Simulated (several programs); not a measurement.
**Many methods on one cell: AlGaN2 (P3m1)**

AlGaN2 (P3m1) from a database of computed structures, relaxed with r2SCAN in the unnamed code, was computed with several methods. It is trigonal, P3m1 (No. 156); a = 3.143 Å, c = 5.093 Å in the conventional setting, 10.90 Å³ an atom. Around Al lie 4 N at 1.89–1.90 Å; around Ga lie 4 N at 1.93–1.96 Å; around N lie 3 Al at 1.90 Å and 1 Ga at 1.96 Å; around N lie 1 Al at 1.89 Å and 3 Ga at 1.93 Å. No spin polarisation and no zero-point or thermal motion.

```
CELL_PARAMETERS angstrom
3.14342 0.00000 0.00000
-1.57171 2.72229 0.00000
0.00000 0.00000 5.09298
ATOMIC_POSITIONS crystal
Al 0.00000 0.00000 0.99933
Ga 0.66667 0.33333 0.49733
N 0.66667 0.33333 0.11218
N 0.00000 0.00000 0.62757
```

Gaps and times are for a single point on this cell; volume and bulk modulus come from each method's own relaxation or energy curve at fixed shape, which is too stiff where a cell has free coordinates or axes. Times are rough, from shared hosts (Arm Neoverse V1; Arm Neoverse V2), and each method has its own mesh and cell size. A double dagger marks a value from a curve with shape and coordinates held. PM6 (MOPAC), PM7 (MOPAC), GFN1-xTB (tblite), GFN2-xTB (tblite) treat a cluster of cells at its zone centre, which samples few k points: where these miss a band edge, the gap comes out too large for that reason alone. Gaps from k meshes are read at a limited set of points (mesh, symmetry points, PBE's band edges), so each method's own least gap may be somewhat smaller. xTB and the PM methods were fitted mostly to molecules, and can miss a solid's gap by electronvolts. Minimal bases can be far off for gaps. Times of the plane-wave ladder aren't listed, since it ran on unlike processors and cards. GLLB-SC's gap includes the derivative discontinuity. G0W0 is at finite bands, cutoff and mesh. d marks a direct gap, i an indirect one (no mark: not told apart), a dash a value that wasn't computed or didn't pass its checks.

```
                               method              kind  gap (eV)  own volume (Å³/atom)  bulk modulus (GPa)  atoms computed  processor time
                               PBEsol         semilocal         –                 10.93                   –               4               –
 light PBE (260 eV and a coarse mesh)  light plane-wave    2.61 d                     –                   –               4             1 s
                                  PBE         semilocal    2.90 d                 11.20                184‡               4               –
                       GLLB-SC (GPAW)   model potential      4.18                     –                   –               4               –
                                  LDA         semilocal    2.91 d                 10.64                   –               4               –
               PBE/single zeta (GPAW)       small basis    2.99 d                     –                   –               4               –
                       PBE/SZV (CP2K)       small basis    3.02 d                11.78‡                166‡               4               –
                          PM7 (MOPAC)    semi-empirical      7.79                     –                   –         cluster               –
                          PM6 (MOPAC)    semi-empirical      6.36                     –                   –         cluster               –
                    GFN1-xTB (tblite)     tight binding      1.17                     –                   –         cluster               –
                               r2SCAN         semilocal    3.39 d                 10.90                205‡               4               –
                    GFN2-xTB (tblite)     tight binding      2.37                     –                   –         cluster               –
                      PBE/DZVP (CP2K)       small basis    2.91 d                11.27‡                180‡               4               –
                              PBE+SOC         semilocal    2.89 d                     –                   –               4               –
                                 PBE0            hybrid    4.92 d                     –                   –               4               –
                                HSE06            hybrid    4.21 d                 10.88                   –               4               –
                              r2SCANh            hybrid    4.13 d                     –                   –               4               –
                              r2SCAN0            hybrid    5.26 d                     –                   –               4               –
                             DDH-PBE0            hybrid    4.48 d                     –                   –               4               –
   G0W0@LDA (140 eV screening cutoff)         many-body      4.31                     –                   –               4               –
                            HSE06+SOC            hybrid    4.20 d                     –                   –               4               –
 G0W0@HSE06 (140 eV screening cutoff)         many-body      4.88                     –                   –               4               –
G0W0@r2SCAN (210 eV screening cutoff)         many-body      4.56                     –                   –               4               –
   G0W0@PBE (220 eV screening cutoff)         many-body      4.28                     –                   –               4               –
```

Against HSE06 (4.21 eV) and with closed or daggered gaps left aside, the nearest gap at the points sampled is that of HSE06+SOC (-0.01 eV) and the farthest that of PM7 (MOPAC) (+3.58 eV). HSE06 is only a yardstick of convenience: for gaps this wide it usually falls short of measured ones, so a larger value can be the better one.

Volumes against r2SCAN's: PBEsol +0.3 %, PBE +2.8 %, LDA -2.3 %, HSE06 -0.2 %.

Only the rows marked +SOC include spin-orbit coupling.
